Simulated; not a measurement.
**TmSb: equation of state with revPBE+D3(BJ)**

TmSb:

```
Tm Sb
1.0
     0.00000    3.05270    3.05270
     3.05270    0.00000    3.05270
     3.05270    3.05270    0.00000
Tm Sb
1 1
Direct
  0.50000 0.50000 0.50000
  0.00000 0.00000 0.00000
```

```yaml
Program: an electronic-structure code
Task: equation of state
Functional: revPBE
Dispersion: D3(BJ)
Potentials_or_basis: built-in PAW
Cutoff: 420 eV
Density_cutoff: 1680 eV
k_mesh: 8 × 8 × 8
Occupations: fermi-dirac, width 0.05 eV
Spin: collinear spin, ferromagnetic start
Starting_moments: "[2.0, 0.0] μB"
```

```json
{"Equilibrium volume": "28.65 Å³/atom", "Bulk modulus": "51 GPa", "Pressure derivative of the bulk modulus": "4.1"}
```

Energy against volume, from the lowest point:
```
volume (Å³/atom)  energy (meV/atom)
          26.741              22.27
          27.310              10.47
          27.879               3.19
          28.448               0.00
          29.017               0.52
          29.586               4.37
          30.155              11.25
```

All runs of the series together: 2.5 min on 2 threads of AMD EPYC 7R43 64-Core Processor (Zen 3) (shared host).

Caveat: the potentials were made for another functional, which shifts forces and pressure; without U or exact exchange the f levels are misplaced, which can close gaps and shift moments and volumes. The state reached can hang on the start; a lower one may exist.
